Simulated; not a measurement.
# MnRh under changes of volume

One of the cells (14.103 Å³/atom); the others are scaled copies at fixed shape and fractional positions:

```
Rh Mn
1.0
     3.04400    0.00000    0.00000
     0.00000    3.04400    0.00000
     0.00000    0.00000    3.04400
Rh Mn
1 1
Direct
  0.50000 0.50000 0.50000
  0.00000 0.00000 0.00000
```

| Quantity | Value |
| --- | --- |
| Program | unnamed code |
| Functional | HSE06 |
| Potentials or basis | built-in PAW |
| Cutoff | 420 eV (not typed: the program's choice for these potentials) |
| k mesh | 6 × 6 × 6 |
| Occupations | fermi-dirac, width 0.05 eV |
| Spin | collinear spin, ferromagnetic start |
| Starting moments | [0.6, 4.0] μB |

| volume (Å³/atom) | energy over the lowest point (meV/atom) | pressure (GPa) |
| --- | --- | --- |
| 13.257 | 56.98 | 17.1 |
| 13.539 | 31.24 | 12.2 |
| 13.821 | 13.79 | 7.8 |
| 14.103 | 3.62 | 3.9 |
| 14.385 | 0.00 | 0.4 |
| 14.667 | ? | ? |
| 14.949 | 9.46 | -5.4 |

Question: What does the run at 14.667 Å³/atom give?

Answer: Energy over the lowest point 2.13 meV/atom; pressure -2.7 GPa.

Worked out: A Birch-Murnaghan fit of order 3 (a polynomial in V^(-2/3)) to the other rows has its minimum at 14.42 Å³/atom with B0 = V·E''(V) = 166 GPa and B' = 5.0. It gives 2.16 meV/atom at 14.667 Å³/atom, against the run's 2.13, and -dE/dV = -2.7 GPa, against -2.7.

Energies are extrapolated to zero smearing.

Caveats: the magnetic or orbital state may not be the lowest; the PAW data sets come from PBE, with cores solved anew for the run's functional, which leaves a small shift of forces and pressure; the thresholds are loose for stress.

Time and hardware: 7 timed runs behind this (HSE06 single point; inputs of 2 atoms) needed 27 to 51 s of wall time each (median 35 s), on one NVIDIA H100 GPU, with 2 threads of AMD EPYC 7R13 (Zen 3). The hosts were shared with other jobs. The program was a development build.
